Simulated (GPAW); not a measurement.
# Cu2O (Cuprite) (Pn-3m) in GPAW: notebook, part 2 of 2

GPAW 26.7.0. Earlier steps stand in the parts before.

**5. Single point, TB-mBJ**

run.py

```python
from ase.dft.bandgap import bandgap
from ase.io import read, write
from gpaw import GPAW, PW

atoms = read('Cu2O.cif')

calc = GPAW(mode=PW(800),
            xc='TB09',
            kpts={'size': (5, 5, 5), 'gamma': True},
            occupations={'name': 'fermi-dirac', 'width': 0.05},
            nbands=51,
            convergence={'density': 1e-05, 'energy': 1e-05},
            eigensolver='cg',
            maxiter=150,
            txt='gpaw.txt')
atoms.calc = calc
energy = atoms.get_potential_energy()
calc.write('gs.gpw')
write('result.traj', atoms)
print('Fermi level:', round(calc.get_fermi_level(), 4), 'eV')
print(f'Gap: {bandgap(calc)[0]:.4f} eV, direct: {bandgap(calc, direct=True)[0]:.4f} eV')
```

Cu2O.cif

```cif
data_Cu2O
_cell_length_a 4.26000000
_cell_length_b 4.26000000
_cell_length_c 4.26000000
_cell_angle_alpha 90.00000000
_cell_angle_beta 90.00000000
_cell_angle_gamma 90.00000000
_space_group_name_H-M_alt 'Pn-3m'
_space_group_name_Hall 'P 4n 2 3 -1n'
_space_group_IT_number 224
loop_
_space_group_symop_operation_xyz
'x,y,z'
'-y+1/2,x+1/2,z+1/2'
'-x,-y,z'
'y+1/2,-x+1/2,z+1/2'
'x,-y,-z'
'-y+1/2,-x+1/2,-z+1/2'
'-x,y,-z'
'y+1/2,x+1/2,-z+1/2'
'z,x,y'
'z+1/2,-y+1/2,x+1/2'
'z,-x,-y'
'z+1/2,y+1/2,-x+1/2'
'-z,x,-y'
'-z+1/2,-y+1/2,-x+1/2'
'-z,-x,y'
'-z+1/2,y+1/2,x+1/2'
'y,z,x'
'x+1/2,z+1/2,-y+1/2'
'-y,z,-x'
'-x+1/2,z+1/2,y+1/2'
'-y,-z,x'
'-x+1/2,-z+1/2,-y+1/2'
'y,-z,-x'
'x+1/2,-z+1/2,y+1/2'
'-x+1/2,-y+1/2,-z+1/2'
'y,-x,-z'
'x+1/2,y+1/2,-z+1/2'
'-y,x,-z'
'-x+1/2,y+1/2,z+1/2'
'y,x,z'
'x+1/2,-y+1/2,z+1/2'
'-y,-x,z'
'-z+1/2,-x+1/2,-y+1/2'
'-z,y,-x'
'-z+1/2,x+1/2,y+1/2'
'-z,-y,x'
'z+1/2,-x+1/2,y+1/2'
'z,y,x'
'z+1/2,x+1/2,-y+1/2'
'z,-y,-x'
'-y+1/2,-z+1/2,-x+1/2'
'-x,-z,y'
'y+1/2,-z+1/2,x+1/2'
'x,-z,-y'
'y+1/2,z+1/2,-x+1/2'
'x,z,y'
'-y+1/2,z+1/2,x+1/2'
'-x,z,-y'
loop_
_atom_site_label
_atom_site_type_symbol
_atom_site_symmetry_multiplicity
_atom_site_Wyckoff_symbol
_atom_site_fract_x
_atom_site_fract_y
_atom_site_fract_z
_atom_site_occupancy
Cu1 Cu 4 b 0.7500000000 0.2500000000 0.7500000000 1
O1 O 2 a 0.5000000000 0.5000000000 0.5000000000 1
```

Potentials or basis: GPAW PAW data sets for LDA (gpaw-data 1.2.1), pw.

Started as:

```
OMP_NUM_THREADS=1 python run.py
```

gpaw.txt:

```text
___ ___ ___ _ _ _
 |   |   |_  | | | |
 | | | | | . | | | |
 |__ |  _|___|_____|  26.7.0
 |___|_|

Input parameters:
  convergence: {density: 1e-05,
                energy: 1e-05}
  eigensolver: cg
  kpts: {gamma: True,
         size: (5, 5, 5)}
  maxiter: 150
  mode: {ecut: 800.0,
         name: pw}
  nbands: 51
  occupations: {name: fermi-dirac,
                width: 0.05}
  xc: TB09

System changes: positions, numbers, cell, pbc, initial_charges, initial_magmoms

Initialize ...

species:
  Cu:
    name:    Copper
    Z:       29.0
    valence: 11
    core:    18
    charge:  0.0  # [|e|]
    compensation charges:
      type: gauss
      rc: 0.33  # [Å]
      lmax: 2
    cutoffs:
      filter: 2.06  # [Å]
      core: 2.43  # [Å]
    projectors
    | kind |    occ | energy [eV] | rcut [Å] |
    |------|--------|-------------|----------|
    |   4s |  1.000 |      -4.857 |    1.164 |
    |   4p |  0.000 |      -0.783 |    1.164 |
    |   3d | 10.000 |      -5.324 |    1.058 |
    |    s |        |      22.354 |    1.164 |
[... 160 lines left out ...]
iter:   6  7484.118774   -0.73  -1.51
iter:   7  7497.782712   -0.84  -1.61
iter:   8  7506.373497   -1.19  -1.87
iter:   9  7505.165158   -1.28  -1.88
iter:  10  7503.431114   -1.80  -2.09
iter:  11  7502.050074   -2.22  -2.19
[... 30 lines left out ...]
iter:  42  7499.102131   -7.78c -4.57
iter:  43  7499.101714   -8.58c -4.57
iter:  44  7499.104756   -7.25  -4.59
iter:  45  7499.098909   -6.47  -4.47
iter:  46  7499.092782   -6.97  -4.82
iter:  47  7499.089655   -7.71c -5.07c
iter:  48  7499.090892   -7.44c -5.45c
iter:  49  7499.091079   -8.20c -5.37c
iter:  50  7499.090384   -8.73c -5.29c
iter:  51  7499.089371   -8.37c -5.23c
iter:  52  7499.088658   -8.88c -5.44c
iter:  53  7499.088403   -9.17c -5.54c
iter:  54  7499.087839   -8.72c -5.58c
iter:  55  7499.089026   -7.79c -5.89c
iter:  56  7499.089002   -8.48c -5.82c
iter:  57  7499.088916c  -9.46c -5.74c

Converged after 57 iterations.

Dipole moment: (-0.000000, -0.000000, -0.000000) |e|*Ang

Energy contributions relative to reference atoms: (reference = -183860.204327)

Kinetic:       +153.042154
Potential:     -139.832170
External:        +0.000000
XC:            +7486.616519
Entropy (-ST):   -0.000013
Local:           -0.737581
SIC:             +0.000000
--------------------------
Free energy:   +7499.088910
Extrapolated:  +7499.088916

Showing only first 2 kpts
 Kpt  Band  Eigenvalues  Occupancy
  0    26      6.98174    1.99972
  0    27      6.98174    1.99972
  0    28      7.77911    0.00172
  0    29      8.80102    0.00000

  1    26      6.90360    1.99994
  1    27      6.90360    1.99994
  1    28      8.10447    0.00000
  1    29      9.36624    0.00000

Fermi level: 7.42610

Gap: 0.797 eV
Transition (v -> c):
  (s=0, k=0, n=27, [0.00, 0.00, 0.00]) -> (s=0, k=0, n=28, [0.00, 0.00, 0.00])
No difference between direct/indirect transitions
Writing to gs.gpw (mode='')
```

stdout:

```text
Fermi level: 7.4261 eV
Gap: 0.7974 eV, direct: 0.7974 eV
```

What came out:

| Property | Result |
| --- | --- |
| Band gap on the k mesh | 0.80 eV, direct |

Caveat: a model potential gives levels but no total energy; the PAW data sets were made with another functional, which shifts forces and pressure a little; an odd mesh through Γ misses points on the zone boundary, where band edges often lie.

**6. Summary**

```csv
task,level,potentials or basis,U,band path,band points,gap on the mesh (eV)
equation of state,rSCAN+D4,"GPAW PAW data sets (gpaw-data 1.2.1), pw",-,-,-,-
band structure,PBE+U,"GPAW PAW data sets (gpaw-data 1.2.1), pw",Cu d U = 4 eV,"GXMGRX,MR",80,0.76
equation of state,SOGGA,"PAW data sets generated in the run's folder for this functional, pw",-,-,-,-
single point,TB-mBJ,"GPAW PAW data sets for LDA (gpaw-data 1.2.1), pw",-,-,-,0.80
```

Alike in all rows: no spin polarisation; cell as given; k mesh 5 × 5 × 5; cutoff (eV) 800; smearing fermi-dirac 0.05 eV.

Caveats: with these Cu and Au data sets, volumes or pressures lay over 1.5 % or 2 GPa off other programs in two to four cells of ten (some runs); the PAW data sets were made with another functional, which shifts forces and pressure a little (some runs); the run has no spin polarisation (some runs); a model potential gives levels but no total energy (some runs); an odd mesh through Γ misses points on the zone boundary, where band edges often lie (some runs).

Absolute energies hang on the potentials; compare differences alone.

**7. Against experiment**

Step 3. Against the measured gap of Cu2O, 2.17 eV (direct; quoted in “Importance of surface oxygen vacancies for ultrafast hot carrier relaxation and transport in Cu2O”, 2021, arxiv:2103.03167), the calculated 0.76 eV is off by -1.41 eV. So large a miss can be the level of theory's own, or it may mean another phase, state or a wrong row. The value is that of PBE+U, without temperature or zero-point motion.

Step 4. Against the measured bulk modulus of Cu2O, 112 GPa (quoted in “Phonons, Nature of Bonding and Their Relation to Anomalous Thermal Expansion Behavior of M2O (M=Au, Ag, Cu)”, 2013, arxiv:1311.4701), the calculated 129 GPa is off by +15.1 %. The fit is for a static lattice scaled at fixed shape and fixed fractional positions.

Step 5. The gap isn't set beside the deposited one, since this odd mesh misses points on the zone boundary.
